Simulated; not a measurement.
input.yaml

```yaml
crystal:
  lattice:
    - [0.0, 2.191565, 2.191565]
    - [2.191565, 0.0, 2.191565]
    - [2.191565, 2.191565, 0.0]
  atoms:
    - { symbol: Mo, position: [0.5, 0.5, 0.5] }
    - { symbol: C, position: [0.0762696977, 0.0075790588, -0.0659072398] }
basis:
  ecutwfc: 420
kpoints:
  mp_grid: { grid: [14, 14, 14] }
hamiltonian:
  xc: pbe
scf:
  occupations: { method: gaussian, width: 0.1 }
output:
  forces: true
  stress: true
  eigenvalues: true
```

Run as
```bash
dft run input.yaml --threads 1 --pin off --max-ram 1331MiB --backend cpu --events-out ev --progress --plain --runs-dir out
```

Computed with DFT PBE, scalar-relativistic, plane waves, PAW.

Abridged output (iterations and final results):

```
SCF iter   1: F=—  HF=-5206.473570 eV  |F-HF|=—  |Δ(HF+E_count)|=         —  Δρ=4.79e-3  dr2=2.81e-3  ethr=1.77e-3  ⟨swp⟩=5.1  Hψ=91371  notcnv=0
SCF iter   2: F=—  HF=-5206.473841 eV  |F-HF|=—  |Δ(HF+E_count)|=   2.71e-4  Δρ=2.82e-3  dr2=1.11e-3  ethr=1.56e-5  ⟨swp⟩=1.5  Hψ=31863  notcnv=0
SCF iter   3: F=—  HF=-5206.473936 eV  |F-HF|=—  |Δ(HF+E_count)|=   9.50e-5  Δρ=4.74e-4  dr2=3.51e-5  ethr=6.18e-6  ⟨swp⟩=2.1  Hψ=23184  notcnv=0
SCF iter   4: F=—  HF=-5206.473922 eV  |F-HF|=—  |Δ(HF+E_count)|=   1.43e-5  Δρ=1.18e-4  dr2=1.66e-6  ethr=1.95e-7  ⟨swp⟩=2.1  Hψ=27939  notcnv=0
SCF iter   5: F=—  HF=-5206.473922 eV  |F-HF|=—  |Δ(HF+E_count)|=   3.27e-7  Δρ=2.85e-5  dr2=1.14e-7  ethr=9.23e-9  ⟨swp⟩=2.5  Hψ=29062  notcnv=0
SCF iter   6: F=-5206.473922 eV  HF=-5206.473922 eV  |F-HF|=5.58e-9  |Δ(HF+E_count)|=   1.28e-8  Δρ=7.51e-6  dr2=7.90e-9  ethr=5.56e-10  ⟨swp⟩=4.2  Hψ=57787  notcnv=0
SCF 1 converged in 6 iterations: F = -5206.473922 eV  dr2 = 7.90e-9
SCF converged after 6 iterations
Free energy (F): -5206.473922 eV
Harris-Foulkes:  -5206.473922 eV  (|F-HF|=5.58e-9)
Internal energy: -5206.466990 eV  (E = F + TS)
E sigma→0 (E₀):  -5206.470456 eV
Entropy (-TS):   -0.006932 eV (-3.466 meV/atom)
Fermi energy:    19.976748 eV
--- Per-component energies (eV) ---
  E_band       = -38.642876
  E_kinetic    = 531.118903
  E_local      = -863.236483  (includes V_loc(G=0)·N_el)
  E_nonlocal   = 168.901699
  E_hartree    = 281.959054
  E_xc         = -232.362892
  E_vxc        = -289.734364  (∫ρ·V_xc dr)
  E_paw        = -3299.796061  (= ΣΔE_a)
  E_vpaw       = -149.609483  (= ΣTr[D̂ρ^β])
  E_aug_tail   = 0.000046  (compensation charges beyond the density's cutoff)
  E_ewald      = -1793.051255
  E_smearing   = -0.006932  (= −TS)
--- Forces (eV/Å), atoms counted from 1 ---
  atom   1  Mo    -0.79276352     0.11312573     1.21817519
  atom   2  C      0.79271903    -0.11312105    -1.21808721
--- Stress (GPa, compression-positive) ---
        2.745990       0.391672       2.417272
        0.391672      -2.614993      -0.588479
        2.417272      -0.588479       9.771730
  P = ⅓ Tr σ = 3.3009 GPa (33.009 kbar)
--- Band table (eV; the first three rows and the last of 1376) ---
  k-point 0: bands = ["-42.0268", "-15.8745", "-15.8433", "-15.8188", "5.8147", "16.7085", "16.8701", "17.4004", "17.6438", "18.7610", "20.4810", "20.9903", "21.4673"]
  k-point 1: bands = ["-42.0228", "-15.8907", "-15.8592", "-15.8274", "5.9409", "16.3192", "16.8698", "17.0907", "17.7674", "18.5903", "20.2727", "21.6359", "21.9931"]
  k-point 2: bands = ["-42.0116", "-15.9743", "-15.8767", "-15.8397", "6.3059", "15.5715", "16.3081", "16.6176", "18.0988", "18.4863", "20.2570", "22.8254", "23.1075"]
  k-point 1375: bands = ["-41.9450", "-16.5141", "-15.9266", "-15.9022", "9.4814", "11.7115", "14.1631", "14.3820", "20.6336", "20.6909", "22.3970", "24.6618", "27.3406"]
```

Self-consistency was reached.

Timing: the PBE single point behind this (2 atoms in its input) took 68 s on one thread (processor not recorded). The program was a development build.
